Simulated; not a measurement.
**GaP: C on a P site**

Method: DFT PBE, scalar-relativistic, plane waves, PAW. Settings: 420 eV cutoff, 1×1×1 k-mesh, Gaussian smearing of 0.01 eV, collinear spin in charge 0 alone.

Host crystal, relaxed:

```
Ga P
1.0
     0.00000    2.75256    2.75256
     2.75256    0.00000    2.75256
     2.75256    2.75256    0.00000
Ga P
1 1
Direct
  0.00000 0.00000 0.00000
  0.75000 0.75000 0.75000
```

Supercell of 32 atoms, rows in host cell vectors: 1 -3 1; -3 1 1; 1 1 -3. Atoms relax at the host's cell from a start displaced at random by 0.06 Å near the defect, so other minima may exist. The cell is small, so energies carry finite-size errors of tenths of an eV. The zone centre alone is far too coarse a mesh for this cell, so the numbers show that error and aren't the defect's converged properties. The host's Kohn–Sham gap is 1.58 eV.

Defect: C on a P site, charge -1.

Command:

```bash
dft run input.yaml --threads 4 --pin off --max-ram 8192MiB --backend cpu --events-out ev --progress --plain --runs-dir out
```

The input:

```yaml
crystal:
  lattice:
    - [-5.5051169544, 5.5051169544, -5.5051169544]
    - [5.5051169544, -5.5051169544, -5.5051169544]
    - [-5.5051169544, -5.5051169544, 5.5051169544]
  atoms:
    - { symbol: Ga, position: [0.4981936238, 0.2132945282, 0.2490372536] }
    - { symbol: Ga, position: [0.245769558, 0.2481121694, 0.4967569327] }
    - { symbol: Ga, position: [0.0012045074, 0.2550095975, 0.7507419083] }
    - { symbol: Ga, position: [0.716406444, 0.0027250095, 0.2458756763] }
    - { symbol: Ga, position: [0.7471116705, 0.2480829718, -0.0050124974] }
    - { symbol: Ga, position: [0.4996978341, 0.0008593478, 0.4645535598] }
    - { symbol: Ga, position: [0.2531489777, 0.0010913653, 0.7479217121] }
    - { symbol: Ga, position: [-0.0012610366, 0.753838847, 0.2495181888] }
    - { symbol: Ga, position: [0.9986840875, 1.0008442356, 1.0023996937] }
    - { symbol: Ga, position: [0.7474397434, 0.7466642108, 0.4967060271] }
    - { symbol: Ga, position: [0.4999333217, 0.7537052502, 0.7480313631] }
    - { symbol: Ga, position: [0.2526938699, 0.4993013248, 0.2493707432] }
    - { symbol: Ga, position: [0.2854673791, 0.7854093954, 0.0324826494] }
    - { symbol: Ga, position: [0.0014499414, 0.502360471, 0.5038863704] }
    - { symbol: Ga, position: [0.7545135167, 0.5025798226, 0.7509664165] }
    - { symbol: Ga, position: [0.5001534253, 0.4994214233, 0.0024367486] }
    - { symbol: C, position: [0.5013580545, -0.0044311872, 0.2491892428] }
    - { symbol: P, position: [0.254646556, -0.0014951406, 0.4959199893] }
    - { symbol: P, position: [7.30187e-05, -0.0016159198, 0.7493447214] }
    - { symbol: P, position: [0.7470960529, 0.7530817378, 0.2494742069] }
    - { symbol: P, position: [0.7465944146, -0.0015088695, 0.0037220958] }
    - { symbol: P, position: [0.5000367343, 0.7528010021, 0.4962469347] }
    - { symbol: P, position: [0.2534572389, 0.7519809169, 0.7573333039] }
    - { symbol: P, position: [6.53079e-05, 0.4984690795, 0.2494241679] }
    - { symbol: P, position: [0.0080466433, 0.7518718344, 0.002918789] }
    - { symbol: P, position: [0.7455563765, 0.4904430966, 0.4949651948] }
    - { symbol: P, position: [0.5001051204, 0.4986208701, 0.7497675279] }
    - { symbol: P, position: [0.25435795, 0.2448890651, 0.2495483352] }
    - { symbol: P, position: [0.2530134911, 0.5058822111, 0.00239676] }
    - { symbol: P, position: [-0.007867285, 0.2440206093, 0.4950016512] }
    - { symbol: P, position: [0.7454417041, 0.2440547826, 0.7413474176] }
    - { symbol: P, position: [0.5001071889, 0.2449222601, 0.0039554002] }
  host:
    lattice:
      - [0.0, 2.7525584772, 2.7525584772]
      - [2.7525584772, 0.0, 2.7525584772]
      - [2.7525584772, 2.7525584772, 0.0]
    atoms:
      - { symbol: Ga, position: [0.0, 0.0, 0.0] }
      - { symbol: P, position: [0.75, 0.75, 0.75] }
total_charge: -1
basis:
  ecutwfc: 420
  xc_grid: 2
kpoints:
  mp_grid: { grid: [1, 1, 1], shift: [0.0, 0.0, 0.0] }
hamiltonian:
  xc: pbe
scf:
  occupations: { method: gaussian, width: 0.01 }
output:
  forces: true
  stress: false
  eigenvalues: true
  charged_corrections:
    defect_position: [0.5, 0.0, 0.25]
    epsilon: [[12.8536, 0.0, 0.0], [0.0, 12.8536, 0.0], [0.0, 0.0, 12.8536]]
relax:
  adjacent_minimum: "off"
  f_tol: 0.025
  max_steps: 45
```

From the output:

```
Warning: RAYON_NUM_THREADS=4 ignored (pool sized by the plan → 4); use --threads N
Crystal: 32 atoms, lattice volume = 667.359 Å³
Basis set: ecut = 420 eV, 13067 PW (Γ), exchange–correlation on 128×128×128 points (8 copies of the dense FFT grid, shifted against one another)
Bands: 176, of which v1, the nominal top of the filled ones, is band 144 counted from 1 (143 counted from 0)
Symmetry: 1 space group operations
Space group: P1 (ITA 1), of the structure as read, at distance tolerance 8.7e-5 Å
k-points: 1
relax step   1: F+E_penalty+E_count = -72115.13722766 eV  Δ(F+E_penalty+E_count) = +0.000e0 eV  max|allowed force component| = 3.575e-1 eV/Å  Δτ_max = 0.0000 Å
relax step   2: F+E_penalty+E_count = -72115.18596924 eV  Δ(F+E_penalty+E_count) = -4.874e-2 eV  max|allowed force component| = 1.202e-1 eV/Å  Δτ_max = 0.0384 Å
relax step   3: F+E_penalty+E_count = -72115.19556496 eV  Δ(F+E_penalty+E_count) = -9.596e-3 eV  max|allowed force component| = 3.563e-3 eV/Å  Δτ_max = 0.0148 Å
relax step   4: F+E_penalty+E_count = -72115.19556507 eV  Δ(F+E_penalty+E_count) = -1.104e-7 eV  max|allowed force component| = 3.574e-3 eV/Å  Δτ_max = 0.0000 Å
SCF converged after 3 iterations
Free energy (F): -72115.195565 eV
E sigma→0 (E₀):  -72115.195565 eV
Fermi energy:    7.304016 eV
```

The relaxation gained 0.06 eV in 4 steps. The run took 15 s on 4 threads of Intel(R) Xeon(R) Processor @ 2.70GHz (shared host), peak memory 0.78 GiB.